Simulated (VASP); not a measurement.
**NdAs in VASP: convergence with PREC**

The system is NdAs.

```xyz
2
Lattice="0.0000 2.9790 2.9790 2.9790 0.0000 2.9790 2.9790 2.9790 0.0000" Properties=species:S:1:pos:R:3 pbc="T T T"
Nd   -0.0177    0.0056   -0.0166
As    2.9783    2.9802    2.9951
```

The cell isn't the ideal one: atoms moved at random, drawn with an rms of 0.02 Å.

```yaml
Program: VASP 6.6.1
Task: single point
Functional: PBE
Potentials_or_basis: VASP PAW PBE potentials, release 64 (Nd, As)
Cutoff: 520 eV
k_mesh: 6 × 6 × 6
Occupations: gaussian, width 0.02 eV
Spin: collinear spin, ferromagnetic start
Starting_moments: "[3.0, 0.0] μB"
```

These are the settings of the first run; the series varies PREC, with any setting tied to it.

Hardware: 1 thread of Intel(R) Xeon(R) Platinum 8488C (Sapphire Rapids), on a shared host.

The values tried are Low, Medium, Single, Normal, High, Accurate, loosest first. From which on does the largest force stay within 0.005 eV/Å of the tightest run that finished?

From Medium on.

| PREC | energy less the tightest run, at zero smearing (meV/atom) | largest force (eV/Å) | SCF cycles | CPU time (s) | peak memory (GiB) |
| --- | --- | --- | --- | --- | --- |
| Low | -0.20 | 0.127 | 20 | 110 | 0.28 |
| Medium | -0.06 | 0.138 | 20 | 110 | 0.3 |
| Single | -0.21 | 0.135 | 20 | 230 | 0.28 |
| Normal | 0.00 | 0.135 | 20 | 120 | 0.31 |
| High | -0.01 | 0.136 | 20 | 220 | 0.32 |
| Accurate | 0.00 | 0.136 | 20 | 190 | 0.35 |

Against the tightest run, the energy stays within 1 meV/atom from Low on. The tightest run that finished is the yardstick and may itself not be fully converged.

Caveat, for the tightest run too: the magnetic or orbital state may not be the lowest. The state reached can hang on the start; a lower one may exist.
